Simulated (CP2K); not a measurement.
# BiBrO (P4/nmm) in CP2K: relaxation of cell and atoms with LDA

Aim: the relaxation of cell and atoms of BiBrO with LDA.

Program: CP2K 2026.2. These are calculated values, not measurements. Logs are shortened: lines on timing, memory, paths and dates and some standing lists are left out, and cuts for length are marked.

## (1) The structure

The structure is tetragonal, space group P4/nmm (No. 129). Conventional cell: a = 3.916 Å, b = 3.916 Å, c = 8.077 Å, α = 90.00°, β = 90.00°, γ = 90.00°. Around Bi (site symmetry 4mm) lie 4 O at 2.32 Å. Br (site symmetry 4mm) has 4 Bi at 3.18 Å and 4 O at 3.42 Å as nearest neighbours. O (site symmetry -4m2) is surrounded by 4 Bi at 2.32 Å.

## (2) Relaxation of cell and atoms, LDA

Contents of bibro_vcrelax.inp:

```
&GLOBAL
  PROJECT bibro_vcrelax
  RUN_TYPE CELL_OPT
  PRINT_LEVEL LOW
&END GLOBAL
&FORCE_EVAL
  METHOD QS
  STRESS_TENSOR ANALYTICAL
  &DFT
    BASIS_SET_FILE_NAME BASIS_MOLOPT_UZH
    POTENTIAL_FILE_NAME GTH_POTENTIALS
    &MGRID
      CUTOFF 600
      REL_CUTOFF 60
      NGRIDS 4
    &END MGRID
    &QS
      METHOD GPW
      EPS_DEFAULT 1.0E-9
      EXTRAPOLATION USE_PREV_P
    &END QS
    &KPOINTS
      SCHEME MONKHORST-PACK 5 5 3
      GAMMA_CENTERED T
    &END KPOINTS
    &SCF
      SCF_GUESS ATOMIC
      EPS_SCF 1.0E-6
      MAX_SCF 100
      ADDED_MOS 18
      CHOLESKY OFF
      EPS_EIGVAL 1.0E-7
      &DIAGONALIZATION ON
        ALGORITHM STANDARD
      &END DIAGONALIZATION
      &MIXING ON
        METHOD BROYDEN_MIXING
        ALPHA 0.4
        BETA 1.5
        NBUFFER 8
      &END MIXING
      &SMEAR ON
        METHOD FERMI_DIRAC
        ELECTRONIC_TEMPERATURE [K] 580.226
      &END SMEAR
    &END SCF
    &XC
      &XC_FUNCTIONAL
        &LDA_X
        &END LDA_X
        &LDA_C_PW
        &END LDA_C_PW
      &END XC_FUNCTIONAL
    &END XC
    &PRINT
      &KPOINTS ON
      &END KPOINTS
      &MULLIKEN ON
        &EACH
          CELL_OPT 0
        &END EACH
        ADD_LAST NUMERIC
      &END MULLIKEN
      &MO ON
        ENERGIES T
        OCCUPATION_NUMBERS T
        &EACH
          QS_SCF 0
          CELL_OPT 0
        &END EACH
        ADD_LAST NUMERIC
      &END MO
    &END PRINT
  &END DFT
  &SUBSYS
    &CELL
      A 3.9160000000 0.0000000000 0.0000000000
      B 0.0000000000 3.9160000000 0.0000000000
      C 0.0000000000 0.0000000000 8.0770000000
      PERIODIC XYZ
    &END CELL
    &COORD
      SCALED
      Bi  0.5000000000 0.0000000000 0.8460000000
      Bi  0.0000000000 0.5000000000 0.1540000000
      Br  0.5000000000 0.0000000000 0.3470000000
      Br  0.0000000000 0.5000000000 0.6530000000
      O   0.5000000000 0.5000000000 0.0000000000
      O   0.0000000000 0.0000000000 0.0000000000
    &END COORD
    &KIND Bi
      BASIS_SET TZVP-MOLOPT-PBE-GTH-q5
      POTENTIAL GTH-PADE-q5
    &END KIND
    &KIND Br
      BASIS_SET TZVP-MOLOPT-PBE-GTH-q7
      POTENTIAL GTH-PADE-q7
    &END KIND
    &KIND O
      BASIS_SET TZVP-MOLOPT-PBE-GTH-q6
      POTENTIAL GTH-PADE-q6
    &END KIND
    &PRINT
      &ATOMIC_COORDINATES ON
      &END ATOMIC_COORDINATES
      &CELL ON
      &END CELL
    &END PRINT
  &END SUBSYS
  &PRINT
    &FORCES ON
    &END FORCES
    &STRESS_TENSOR ON
    &END STRESS_TENSOR
  &END PRINT
&END FORCE_EVAL
&MOTION
  &CELL_OPT
    OPTIMIZER BFGS
    MAX_ITER 40
    MAX_FORCE [eV*angstrom^-1] 0.05
    RMS_FORCE [eV*angstrom^-1] 0.05
    MAX_DR 1.0E-2
    RMS_DR 1.0E-2
    EXTERNAL_PRESSURE [bar] 0.0
    PRESSURE_TOLERANCE [bar] 200
    KEEP_SPACE_GROUP T
  &END CELL_OPT
  &PRINT
    &TRAJECTORY ON
    &END TRAJECTORY
    &CELL ON
    &END CELL
    &FORCES ON
    &END FORCES
    &STRESS ON
    &END STRESS
    &RESTART OFF
    &END RESTART
    &RESTART_HISTORY OFF
    &END RESTART_HISTORY
  &END PRINT
&END MOTION
```

Potentials or basis: GTH_POTENTIALS Bi GTH-PADE-q5, Br GTH-PADE-q7, O GTH-PADE-q6; TZVP-MOLOPT-PBE-GTH basis.

Launch:

```console
$ OMP_NUM_THREADS=1 mpirun -n 3 cp2k.psmp -i bibro_vcrelax.inp -o bibro_vcrelax.out
```

bibro_vcrelax.out:

```text

 CP2K| version string:                                       CP2K version 2026.2
 CP2K| Input file name                                         bibro_vcrelax.inp

 GLOBAL| Force Environment number                                              1
 GLOBAL| Basis set file name                                    BASIS_MOLOPT_UZH
 GLOBAL| Potential file name                                      GTH_POTENTIALS
 GLOBAL| MM Potential file name                                     MM_POTENTIAL
 GLOBAL| Coordinate file name                                      __STD_INPUT__
 GLOBAL| Method name                                                        CP2K
 GLOBAL| Project name                                              bibro_vcrelax
 GLOBAL| Run type                                                       CELL_OPT
 GLOBAL| FFT library                                                       FFTW3
 GLOBAL| Diagonalization library                                       ScaLAPACK
 GLOBAL| Cholesky decomposition library                                ScaLAPACK
 GLOBAL| DGEMM library                                                      BLAS
 GLOBAL| Direct generalized diagonalization requested                          F
 GLOBAL| Matrix multiplication library                                 ScaLAPACK
 GLOBAL| Global print level                                                  LOW
 GLOBAL| Total number of message passing processes                             3
 GLOBAL| Number of threads for this process                                    1
 GLOBAL| CPU model name                                                  UNKNOWN

 CELL| Volume [angstrom^3]:                                           123.861247
 CELL| Vector a [angstrom]:       3.916     0.000     0.000   |a| =     3.916000
 CELL| Vector b [angstrom]:       0.000     3.916     0.000   |b| =     3.916000
 CELL| Vector c [angstrom]:       0.000     0.000     8.077   |c| =     8.077000
 CELL| Angle (b,c), alpha [degree]:                                    90.000000
 CELL| Angle (a,c), beta  [degree]:                                    90.000000
 CELL| Angle (a,b), gamma [degree]:                                    90.000000
 CELL| Numerically orthorhombic:                                             YES
 CELL| Periodicity                                                           XYZ

 CELL_REF| Volume [angstrom^3]:                                       123.861247
 CELL_REF| Vector a [angstrom     3.916     0.000     0.000   |a| =     3.916000
 CELL_REF| Vector b [angstrom     0.000     3.916     0.000   |b| =     3.916000
 CELL_REF| Vector c [angstrom     0.000     0.000     8.077   |c| =     8.077000
 CELL_REF| Angle (b,c), alpha [degree]:                                90.000000
 CELL_REF| Angle (a,c), beta  [degree]:                                90.000000
 CELL_REF| Angle (a,b), gamma [degree]:                                90.000000
 CELL_REF| Numerically orthorhombic:                                         YES
 CELL_REF| Periodicity                                                       XYZ

[... 8 lines left out ...]
 TOTAL NUMBERS AND MAXIMUM NUMBERS

  Total number of            - Atomic kinds:                                   3
                             - Atoms:                                          6
                             - Shell sets:                                     6
                             - Shells:                                        42
                             - Primitive Cartesian functions:                 28
                             - Cartesian basis functions:                    108
                             - Spherical basis functions:                    102

  Maximum angular momentum of- Orbital basis functions:                        2
                             - Local part of the GTH pseudopotential:          2
                             - Non-local part of the GTH pseudopotential:      4

 MODULE QUICKSTEP: ATOMIC COORDINATES IN ANGSTROM

   Atom Kind Element         X             Y             Z       Z(eff)     Mass
      1    1 Bi   83      1.958000      0.000000      6.833142   5.0000 208.9804
      2    1 Bi   83      0.000000      1.958000      1.243858   5.0000 208.9804
      3    2 Br   35      1.958000      0.000000      2.802719   7.0000  79.9040
      4    2 Br   35      0.000000      1.958000      5.274281   7.0000  79.9040
      5    3 O     8      1.958000      1.958000      0.000000   6.0000  15.9994
      6    3 O     8      0.000000      0.000000      0.000000   6.0000  15.9994

 SCF PARAMETERS         Density guess:                                    ATOMIC
[... 9 lines left out ...]
                        --------------------------------------------------------
                        level_shift [a.u.]:                             0.000000
                        added MOs                                        18    0
[... 93 lines left out ...]
 CELL| Volume [angstrom^3]:                                           123.861247
 CELL| Vector a [angstrom]:       3.916     0.000     0.000   |a| =     3.916000
 CELL| Vector b [angstrom]:       0.000     3.916     0.000   |b| =     3.916000
 CELL| Vector c [angstrom]:       0.000     0.000     8.077   |c| =     8.077000
 CELL| Angle (b,c), alpha [degree]:                                    90.000000
 CELL| Angle (a,c), beta  [degree]:                                    90.000000
 CELL| Angle (a,b), gamma [degree]:                                    90.000000
 CELL| Numerically orthorhombic:                                             YES
 CELL| Periodicity                                                           XYZ

 Extrapolation method: initial_guess

 Number of electrons:                                                         36
 Number of occupied orbitals:                                                 18
 Number of molecular orbitals:                                                36

 Number of orbital functions:                                                102
 Number of independent orbital functions:                                    102

 SCF WAVEFUNCTION OPTIMIZATION

  Step     Update method      Time    Convergence         Total energy    Change
  ------------------------------------------------------------------------------
     1 NoMix/Diag. 0.40E+00    0.8     0.95792354       -70.4083739612 -7.04E+01
     2 Broy./Diag. 0.40E+00    0.9     0.10866672       -67.2491536104  3.16E+00
     3 Broy./Diag. 0.40E+00    0.9     0.04989587       -69.9290742487 -2.68E+00
     4 Broy./Diag. 0.40E+00    0.9     0.04922486       -70.3240742463 -3.95E-01
     5 Broy./Diag. 0.40E+00    0.9     0.02071054       -70.3334087599 -9.33E-03
     6 Broy./Diag. 0.40E+00    0.9     0.01485189       -70.4655884710 -1.32E-01
     7 Broy./Diag. 0.40E+00    0.9     0.00452381       -70.3273719600  1.38E-01
     8 Broy./Diag. 0.40E+00    0.9     0.00384060       -70.3468967422 -1.95E-02
     9 Broy./Diag. 0.40E+00    0.9     0.00063851       -70.3198113625  2.71E-02
    10 Broy./Diag. 0.40E+00    0.9     0.00147737       -70.3283813655 -8.57E-03
    11 Broy./Diag. 0.40E+00    0.9     0.00034338       -70.3243394079  4.04E-03
    12 Broy./Diag. 0.40E+00    0.9     0.00030004       -70.3243957772 -5.64E-05
    13 Broy./Diag. 0.40E+00    0.9     0.00004076       -70.3239475456  4.48E-04
    14 Broy./Diag. 0.40E+00    0.9     0.00000917       -70.3239529691 -5.42E-06
    15 Broy./Diag. 0.40E+00    0.9     0.00000235       -70.3239351448  1.78E-05
    16 Broy./Diag. 0.40E+00    0.9     0.00000069       -70.3239225253  1.26E-05
[... 179 lines left out ...]
 OPT|
 OPT| Maximum step size                                             0.0057382299
 OPT| Convergence limit for maximum step size                       0.0100000000
 OPT| Maximum step size is converged                                         YES
 OPT|
 OPT| RMS step size                                                 0.0020409169
 OPT| Convergence limit for RMS step size                           0.0100000000
 OPT| RMS step size is converged                                             YES
 OPT|
 OPT| Maximum gradient                                              0.0047579029
 OPT| Convergence limit for maximum gradient                        0.0009723453
 OPT| Maximum gradient is converged                                           NO
 OPT|
 OPT| RMS gradient                                                  0.0017664217
 OPT| Convergence limit for RMS gradient                            0.0009723453
 OPT| RMS gradient is converged                                               NO
 OPT|
 OPT| Pressure deviation [bar]                                  -7567.8693580741
 OPT| Pressure tolerance [bar]                                    200.0000000000
 OPT| Pressure is converged                                                   NO
 OPT| **************************************************************************
[... 1060 lines left out ...]
 OPT|
 OPT| RMS step size                                                 0.0019493518
 OPT| Convergence limit for RMS step size                           0.0100000000
 OPT| RMS step size is converged                                             YES
 OPT|
 OPT| Maximum gradient                                              0.0000953530
 OPT| Convergence limit for maximum gradient                        0.0009723453
 OPT| Maximum gradient is converged                                          YES
 OPT|
 OPT| RMS gradient                                                  0.0000320077
 OPT| Convergence limit for RMS gradient                            0.0009723453
 OPT| RMS gradient is converged                                              YES
 OPT|
 OPT| Pressure deviation [bar]                                     60.5138825116
 OPT| Pressure tolerance [bar]                                    200.0000000000
 OPT| Pressure is converged                                                  YES
 OPT| **************************************************************************

 *******************************************************************************
 ***                    GEOMETRY OPTIMIZATION COMPLETED                      ***
 *******************************************************************************

 write_final_structure: Optimization converged, writing XYZ file gladly:
  bibro_vcrelax-FINAL-1_9.xyz

 write_final_structure: Optimization converged, writing CIF file gladly:
  bibro_vcrelax-FINAL-1_9.cif

 write_final_structure: Done!

                    Reevaluating energy at the minimum

 CELL| Volume [angstrom^3]:                                           120.360792
 CELL| Vector a [angstrom]:       3.909     0.000     0.000   |a| =     3.908620
 CELL| Vector b [angstrom]:       0.000     3.909     0.000   |b| =     3.908620
 CELL| Vector c [angstrom]:       0.000     0.000     7.878   |c| =     7.878404
 CELL| Angle (b,c), alpha [degree]:                                    90.000000
 CELL| Angle (a,c), beta  [degree]:                                    90.000000
 CELL| Angle (a,b), gamma [degree]:                                    90.000000
 CELL| Numerically orthorhombic:                                             YES
 CELL| Periodicity                                                           XYZ
[... 621 lines left out ...]
 MO|     35               0.747741              20.347062               0.000000
 MO|     36               0.815224              22.183376               0.000000
 MO| Sum:                                                              36.000000
 MO| E(Fermi):            0.174543 a.u.          4.749555 eV

 [... the levels of further k-points ...]

 !-----------------------------------------------------------------------------!
                     Mulliken Population Analysis

 #  Atom  Element  Kind  Atomic population                           Net charge
       1     Bi       1          3.446763                              1.553237
       2     Bi       1          3.446763                              1.553237
       3     Br       2          7.311811                             -0.311811
       4     Br       2          7.311811                             -0.311811
       5     O        3          7.241426                             -1.241426
       6     O        3          7.241426                             -1.241426
 # Total charge                             36.000000                 -0.000000

 !-----------------------------------------------------------------------------!

 ENERGY| Total FORCE_EVAL ( QS ) energy [hartree]            -70.324523450453839
```

It took 2.3 min on 3 MPI ranks of Arm Neoverse V1, shared host.

Results:

| Property | Result |
| --- | --- |
| Free energy | -1913.6276 eV |
| Relaxed volume | 20.06 Å³/atom |
| Relaxed cell | a = 3.909 Å, b = 3.909 Å, c = 7.878 Å, α = 90.00°, β = 90.00°, γ = 90.00° |
| Space group after relaxing (to 0.05 Å) | P4/nmm (No. 129) |
| Energy gained by relaxing | 2.8 meV/atom |
| Ionic steps | 11 |
| Pressure after relaxing | 0.0 GPa |
| Largest force after relaxing | 0.005 eV/Å |
| Band gap on the k mesh | 1.99 eV, indirect (least direct gap 2.33 eV) |
| Mulliken charges | Bi +1.55; Br -0.31; O -1.24 e |

Forces in eV/Å, atoms in the order of the input:
```
Bi   0.000  0.000  0.000
Bi   0.000  0.000  0.000
Br   0.000  0.000 -0.005
Br   0.000  0.000  0.005
O    0.000  0.000  0.000
O    0.000  0.000  0.000
```

The path:
```tsv
step	energy change (eV)	largest force (eV/Å)	volume (Å³)
1	0.0000	0.2951	123.86
2	-0.0025	0.2446	123.74
3	-0.0102	0.0673	122.88
4	-0.0105	0.0545	122.80
5	-0.0112	0.0131	122.35
6	-0.0113	0.0132	122.34
7	-0.0146	0.0757	120.93
8	-0.0160	0.0645	120.31
9	-0.0167	0.0175	120.21
10	-0.0167	0.0048	120.36
11	-0.0166	0.0048	120.36
```

Final structure:
```cif
data_structure
_symmetry_space_group_name_H-M 'P 1'
_symmetry_Int_Tables_number 1
_cell_length_a 3.9086
_cell_length_b 3.9086
_cell_length_c 7.8784
_cell_angle_alpha 90.000
_cell_angle_beta 90.000
_cell_angle_gamma 90.000
_cell_volume 120.36
loop_
_atom_site_label
_atom_site_type_symbol
_atom_site_fract_x
_atom_site_fract_y
_atom_site_fract_z
_atom_site_occupancy
Bi1 Bi 0.50000 0.00000 0.84056 1
Bi2 Bi 0.00000 0.50000 0.15944 1
Br1 Br 0.50000 0.00000 0.35025 1
Br2 Br 0.00000 0.50000 0.64975 1
O1 O 0.50000 0.50000 0.00000 1
O2 O 0.00000 0.00000 0.00000 1
```

Caveat: Mulliken charges move with the basis; spin-orbit coupling is left out, which as a rule narrows the gap of such compounds by several tenths of an eV; an odd mesh through Γ misses points on the zone boundary, where band edges often lie; the basis of atomic orbitals isn't converged, which shifts pressures, moduli and gaps.
